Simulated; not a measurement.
HF in its lowest state found on the top face of a (001) slab of Si2W (I4/mmm (No. 139)), 6 planes, outer planes Si (top) and Si (bottom); 1 a cell of 10.26 Å², its atoms last:

```yaml
crystal:
  lattice:
    - [3.20250, 0.00000, 0.00000]
    - [0.00000, 3.20250, 0.00000]
    - [0.00000, 0.00000, 26.04489]
  atoms:
    - { symbol: Si, position: [0.00000, 0.00000, 0.32636] }
    - { symbol: W, position: [0.50000, 0.50000, 0.37602] }
    - { symbol: Si, position: [0.00000, 0.00000, 0.42569] }
    - { symbol: Si, position: [0.49919, 0.50050, 0.47430] }
    - { symbol: W, position: [0.99910, 0.00043, 0.52351] }
    - { symbol: Si, position: [0.49869, 0.50081, 0.57201] }
    - { symbol: F, position: [0.04336, 0.94708, 0.68849] }
    - { symbol: H, position: [0.83902, 0.15729, 0.68625] }
```

Theory: DFT PBEsol, scalar-relativistic, plane waves, PAW. Plane waves to 420 eV, a k mesh through Γ of 9×9×1 on the computed 8-atom cell and Gaussian smearing (0.10 eV); no spin polarisation. The cell repeats along c with a dipole correction in the vacuum.

The clean top face has a work function of 4.56 eV. Adsorption changes the slab's dipole along +c by Δp = -0.0205 e·Å a cell (-0.10 D an adsorbate).

(1) What change of work function does the Helmholtz equation give?

(2) How does that compare with the calculation?

(3) What does the sign say about the electrons?

Spin-orbit coupling is left out, which matters for the bands of heavy elements.

Results:

(1) A sheet of dipoles makes a step in an electron's potential energy of −e·Δp/(ε0·A), and e/ε0 = 180.95 eV·Å for Δp in e·Å: −180.95 × (-0.0205)/10.26 = +0.36 eV. This is the change of φ(top) − φ(bottom). If the bottom face is unmoved, φ(top) becomes 4.93 eV.

(2) φ(top) changes by +0.36 eV and φ(bottom) by 0.00 eV, so their difference changes by +0.36 eV. The bottom face hardly moves.

(3) The change of dipole points into the surface (negative end outward), so the work function rises. The molecule's own dipole can set this sign. Δp also holds the adsorbate's own dipole and the moves of the surface atoms, so it isn't a charge transfer alone.

Wall time of the runs, where recorded: PBEsol cell relaxation (3 atoms), 1.7 min on one thread; PBEsol relaxation (5 runs, 2 to 8 atoms), 24 s to 7 min each on 1 to 2 threads. They ran on various Arm Neoverse and Intel Xeon processors (where recorded). Launch command of the longest: `dft run input.yaml --threads 2 --pin off --max-ram 5120MiB --backend cpu --events-out ev --progress --plain --runs-dir out`. Each time covers all that its run computed. Some hosts were shared, and the program was a development build.
